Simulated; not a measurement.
# Property card for VIr

Level of theory: DFT PBE, scalar-relativistic, plane waves, PAW.

Plane waves to 420 eV, a k mesh through Γ of 10×10×14 on the computed 4-atom cell and Gaussian smearing (0.10 eV); no spin polarisation.

The structure is relaxed at this level of theory with its symmetry kept. Whether it is the stable form of this composition wasn't checked.

It takes space group Cmmm (No. 65, orthorhombic). The conventional cell has a = 5.819 Å, b = 6.753 Å, c = 2.813 Å, α = 90.00°, β = 90.00°, γ = 90.00°. Around V (site symmetry 2mm) lie 1 V at 2.37 Å and 8 Ir at 2.66 Å. Around Ir (site symmetry m2m) lie 8 V at 2.66 Å and 5 Ir at 2.81 to 2.95 Å.

| Item | Value |
| --- | --- |
| Volume per atom | 13.82 Å³ |
| Formation energy from the elements' standard states (uncorrected) | -0.527 eV/atom |
| Kohn–Sham band gap | none (metal) |
| Density of states at the Fermi level | 2.53 states/eV per cell |
| Löwdin character within 0.5 eV of the Fermi level | V 3d 74 %, Ir 5d 18 %, unprojected 4 % |
| Bader charges (e) | V (2 in the cell) 1.10, Ir (2 in the cell) -1.10 |

Spin-orbit coupling is left out, which matters for the bands of heavy elements.

A ferromagnetic start lost its moments in a first run, so spin was left out; other magnetic orders weren't tried.

Run times: 3 timed runs behind this took 4.7 s to 1.8 min of wall time each, on 1 to 2 threads (processor not recorded). Among them: PBE single point, 1.8 min on one thread. The program was a development build.
